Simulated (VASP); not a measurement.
# HoTe (Fm-3m) in VASP: a series of runs, part 2 of 2

VASP 6.6.1. Earlier steps stand in the parts before.

## Step 4: Single point, r2SCAN, collinear spin, ferromagnetic start

Contents of INCAR:

```
PREC = Accurate
ENCUT = 400
EDIFF = 1E-6
ISMEAR = 0
SIGMA = 0.05
LREAL = False
LASPH = False
NELM = 100
ALGO = Normal
ISIF = 2
LWAVE = False
LCHARG = False
ISPIN = 2
MAGMOM = 4 0
LORBIT = 11
LMAXMIX = 6
METAGGA = R2SCAN
LMIXTAU = True
ADDGRID = False
```

Contents of KPOINTS:

```
Automatic mesh
0
Gamma
  5 5 5
```

Contents of POSCAR:

```
HoTe
1.0
    0.0000000000      3.0450000000      3.0450000000
    3.0450000000      0.0000000000      3.0450000000
    3.0450000000      3.0450000000      0.0000000000
Ho Te
1 1
Direct
    0.0000000000      0.0000000000      0.0000000000
    0.5000000000      0.5000000000      0.5000000000
```

Command:

```sh
cat potpaw_PBE.64/Ho/POTCAR potpaw_PBE.64/Te/POTCAR > POTCAR
mpirun -np 1 vasp_std > vasp.out
```

It took 2.2 min on 1 thread of Intel Xeon Platinum 8488C (Sapphire Rapids), shared host; peak memory 0.2 GiB.

The run converged, but some of its settings lie outside the range that counts as converged, so its numbers aren't taken as properties of the crystal.

What came out:

* Free energy: -63.8169 eV
* Pressure: 2.8 GPa
* Band gap on the k mesh: none (metal or under the smearing width)
* Net moment: 3.38 μB per cell
* Site moments: Ho +3.41; Te -0.01 μB
* Valence electrons inside the program's atomic spheres: Ho 18.55; Te 3.61

Caveat: the cutoff is under 1.25 times the usual one of these potentials, so pressure, stress and relaxed cells hold a basis-set (Pulay) error; the magnetic or orbital state may not be the lowest; the PAW data sets were made with another functional, which shifts forces and pressure a little; spin-orbit coupling is left out, which moves the levels of the heavy elements; without U or exact exchange the f levels are misplaced, which can close gaps and shift moments and volumes.
